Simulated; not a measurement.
PbI₂ (R-3m), stationary points along a deformation path

Method: DFT PBEsol, scalar-relativistic, plane waves, PAW. Cutoff 420 eV, Γ-centred 9×9×9 k-points, Gaussian smearing of 0.05 eV. Spin–orbit coupling is left out, which can shift energies with elements as heavy as these. No spin polarisation. Energies are free energies at this smearing, counted from the undisturbed cell; pressure is positive in compression.

The starting cell (as given, not relaxed at this level; it stands at 0.1 GPa; this form isn't the usual structure):

```xyz
3
Lattice="2.2785 1.3155 6.9790 -2.2785 1.3155 6.9790 0.0000 -2.6310 6.9790" Properties=species:S:1:pos:R:3 pbc="T T T"
Pb    0.0000    0.0000    0.0000
I     0.0000    0.0000    5.1296
I     0.0000    0.0000   15.8074
```

The cell holds layers and no dispersion correction was added, so their binding is poorly described.

At fixed volume and fractional coordinates, lengths along (0.000, 0.000, 1.000) are scaled against those across it; ρ is that ratio over its starting value. V = 41.837 Å³/atom. Δσ is the stress along the axis less the mean stress across it (compression positive).

```csv
ρ,ΔE (meV/atom),Δσ (GPa),space group
0.850,26.1,1.46,R-3m
0.920,8.9,0.98,R-3m
1.000,0.0,0.20,R-3m
1.100,6.5,-1.06,R-3m
1.200,33.9,-2.63,R-3m
```

Problem. How does the stress give the slope of the energy, and where is the energy stationary?

Solution. Along the path d ln(length) is 2/3 d ln ρ on the axis and −1/3 d ln ρ across it, so dE/d ln ρ = −(2/3) V Δσ: the energy falls with ρ where Δσ is positive. Δσ vanishes or changes sign between ρ = 1.000 and 1.100, a minimum (near 1.02 by linear interpolation). Pairs of stationary points between two samples would go unseen, and could change a minimum read from distant neighbours into a maximum.

Problem. Integrate that slope from ρ = 1 to 1.200 by the trapezoid rule.

Solution. With V/N in Å³ and 1 eV/Å³ = 160.2 GPa the slopes at ρ = 1.000, 1.100, 1.200 are -35, 185, 457 meV/atom per unit of ln ρ. The steps add 7.1 + 27.9 = 35.0 meV/atom, against 33.9 from the energies; the trapezoid rule misses the curvature of the slope within each step.

Forces appear on the atoms along this scan, and letting them relax would lower the energy and soften the response.

Time and hardware: 5 of the runs behind this (PBEsol single point; inputs of 3 atoms) took 14 to 16 s of wall time each (median 15 s), on one thread (processor not recorded). Launch command: `dft run input.yaml --threads 1 --pin off --max-ram 1228MiB --backend cpu --events-out ev --progress --plain --runs-dir out`. The program was a development build.
